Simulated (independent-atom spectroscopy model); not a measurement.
**SrTaNO₂: photoelectron survey**

Material: SrTaNO₂, density 7.858 g/cm³ (from a DFT-relaxed cell). Simulated without chemical shifts from Dirac-Slater cross sections, dipole angular factors and TPP-2M paths; analyser transmission is flat. The TPP-2M gap parameter is set to 0, which shortens the paths if the solid is an insulator. Listed are full shells bound by more than 14 eV, with kinetic energy above 150 eV and area above 1 % of the strongest (a doublet is listed only if both partners pass the cuts on binding and kinetic energy, and then whole if its stronger partner passes 1 %); Auger lines and the 2s levels of N, O and F are left out, and shallow levels are bands in real solids.

Conditions: photon energy 1253.6 eV, 54.7° between source and analyser.

Peaks as binding energy (eV) (assignment, relative intensity): 20.1 (Sr 4p3/2, 6.6), 21.6 (Sr 4p1/2, 3.4), 21.6 (Ta 4f7/2, 74.5), 23.5 (Ta 4f5/2, 58.5), 32.7 (Ta 5p3/2, 9.0), 38.9 (Sr 4s, 3.6), 42.2 (Ta 5p1/2, 3.9), 69.7 (Ta 5s, 4.2), 134.2 (Sr 3d5/2, 43.0), 136.0 (Sr 3d3/2, 29.5), 226.4 (Ta 4d5/2, 100.0), 237.9 (Ta 4d3/2, 67.9), 270.0 (Sr 3p3/2, 47.9), 280.3 (Sr 3p1/2, 24.2), 358.7 (Sr 3s, 18.3), 400.9 (Ta 4p3/2, 45.0), 401.6 (N 1s, 20.1), 463.4 (Ta 4p1/2, 16.6), 532.0 (O 1s, 56.8), 563.4 (Ta 4s, 13.7).
